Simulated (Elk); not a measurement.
An Elk run on Pb with settings drawn from a wide range, so not all are converged; totals and levels move with the basis, and no second program has checked them. Method: DFT, Wu-Cohen GGA, all-electron APW+lo, Dirac cores, scalar-relativistic bands (Elk 11.2.3 with local patches). Elk's input is in atomic units.

Command: `OMP_NUM_THREADS=1 elk` The run took 83 s on 1 thread of Arm Neoverse V1, with other jobs on the host, peak memory 0.12 GiB.

```
tasks
  0
  110
  115
  195

xctype
  26

rgkmax
  9

gmaxvr
  12

lmaxapw
  8

lmaxo
  8

lmaxi
  2

nrmtscf
  2.5

nempty
  6

epspot
  1e-05

epsengy
  0.0001

maxscl
  60

swidth
  0.002

stype
  0

lradstp
  2

mixtype
  3

hmaxvr
  6

nxoapwlo
  1

tforce
  .true.

sppath
  './'

avec
  0.00000000000 6.49876824747 6.49876824747
  6.49876824747 0.00000000000 6.49876824747
  6.49876824747 6.49876824747 0.00000000000

atoms
  1
  'Pb.in'
  2
  0.000000000000 0.000000000000 0.000000000000   0.000 0.000 0.000
  0.250000000000 0.250000000000 0.250000000000   0.000 0.000 0.000

ngridk
  7 7 7
```

Muffin-tin radii in the species files: Pb 2.21 bohr.

Structure from Materials Project entry mp-1247117 (possibly hypothetical), not relaxed further.

Spin–orbit coupling is left out, though it moves levels of the heavy atoms by tenths of an eV or more.

Problem. What does the run give?

Solution. It converged; total energy -41854.6567 Ha, charge error 0.0374 e; sphere charges Pb1 78.80, Pb2 78.80 e; gap none; Pb1 core levels 1s 87970.5, 2s 15717.0, 2p1/2 15093.1, 2p3/2 12903.0, 3s 3769.0, 3p1/2 3487.6, 3p3/2 2999.0, 3d3/2 2536.5, 3d5/2 2432.6, 4s 849.8, 4p1/2 728.0, 4p3/2 608.4, 4d3/2 410.1, 4d5/2 387.8, 4f5/2 131.1, 4f7/2 126.1, 5s 139.5, 5p1/2 97.9, 5p3/2 75.5 eV below the Fermi level; 15 SCF iterations.
